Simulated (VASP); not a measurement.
GaNi:

```
Ga Ni
1.0
     2.87758    0.00000    0.00000
     0.00000    2.87758    0.00000
     0.00000    0.00000    2.87758
Ga Ni
1 1
Cartesian
  0.0000 0.0000 0.0000
  1.4388 1.4388 1.4388
```

The cell comes from a database or a generator and needn't be the stable form of this composition.

```yaml
Program: VASP 6.6.1
Task: relaxation of cell and atoms
Functional: PBE
Potentials_or_basis: VASP PAW PBE potentials, release 64 (Ga_d, Ni)
Cutoff: 600 eV
k_mesh: 14 × 14 × 14
Occupations: gaussian, width 0.1 eV
Spin: no spin polarisation
```

At the start: pressure 7.3 GPa; volume 11.91 Å³/atom.

Task: How do energy, volume and symmetry change on relaxing?

Result: Over 11 steps the energy falls by 11.5 meV/atom and the volume is 12.43 Å³/atom (+4.3 %); space group Pm-3m (No. 221, to 0.05 Å).

Step by step:
```
step  energy change (eV)  largest force (eV/Å)  pressure (GPa)  volume (Å³)
   1              0.0000                0.0000            7.33        23.83
   2             -0.0093                0.0000           -4.81        25.76
   3             -0.0230                0.0000           -0.08        24.88
   4             -0.0230                0.0000            0.12        24.86
   5             -0.0230                0.0000           -0.07        24.86
   6             -0.0230                0.0000            0.15        24.86
   7             -0.0230                0.0000            0.11        24.86
   8             -0.0230                0.0000            0.11        24.86
   9             -0.0230                0.0000            0.11        24.86
  10             -0.0230                0.0000            0.09        24.86
  11             -0.0230                0.0000            0.06        24.86
```

Final structure:
```yaml
crystal:
  lattice:
    - [2.91860, 0.00000, 0.00000]
    - [0.00000, 2.91860, 0.00000]
    - [0.00000, 0.00000, 2.91860]
  atoms:
    - { symbol: Ga, position: [0.00000, 0.00000, 0.00000] }
    - { symbol: Ni, position: [0.50000, 0.50000, 0.50000] }
```

Timing: the PBE cell relaxation behind this (2 atoms in its input) took 77 s (wall time) on one MPI rank of Intel Xeon Platinum 8488C (Sapphire Rapids). Launch command: `mpirun -np 1 vasp_std > vasp.out`. The host was shared with other jobs, which can slow a run.
